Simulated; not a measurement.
AlP:

```
P Al
1.0
     3.86348    0.00000    0.00000
    -1.93174    3.34587    0.00000
     0.00000    0.00000    6.34144
P Al
2 2
Direct
  0.66667 0.33333 0.87493
  0.33333 0.66667 0.37493
  0.66667 0.33333 0.50007
  0.33333 0.66667 0.00007
```

Measurements of this composition are mostly on another form, of space group No. 216.

Base run:

| Quantity | Value |
| --- | --- |
| Program | unnamed code |
| Functional | r2SCAN |
| Potentials or basis | all-electron LAPW, scalar-relativistic |
| Cutoff | 195 eV (chosen from the basis error) |
| Basis error allowed | 0.002 eV/atom |
| k mesh | 8 × 8 × 4 |
| Occupations | fermi-dirac, width 0.05 eV |
| Spin | no spin polarisation |

Its results: band gap on the k mesh 2.30 eV, indirect (least direct gap 2.92 eV); pressure 0.3 GPa.

Question: The run is repeated on the same cell with these changes: functional from r2SCAN to LDA. What comes out?

Answer: Band gap on the k mesh 1.80 eV, indirect (least direct gap 2.26 eV); pressure -1.9 GPa.

r2SCAN gives the wider gap, since meta-GGAs in the generalised Kohn-Sham scheme recover part of the derivative discontinuity.

Wall-clock times with 4 atoms in the input: LDA band structure, 18 s; r2SCAN band structure, 22 s. They ran on 2 threads of Intel Xeon at 2.7 GHz. This isn't a like-for-like benchmark. The hosts were shared, so the times are rough. The program was a development build.
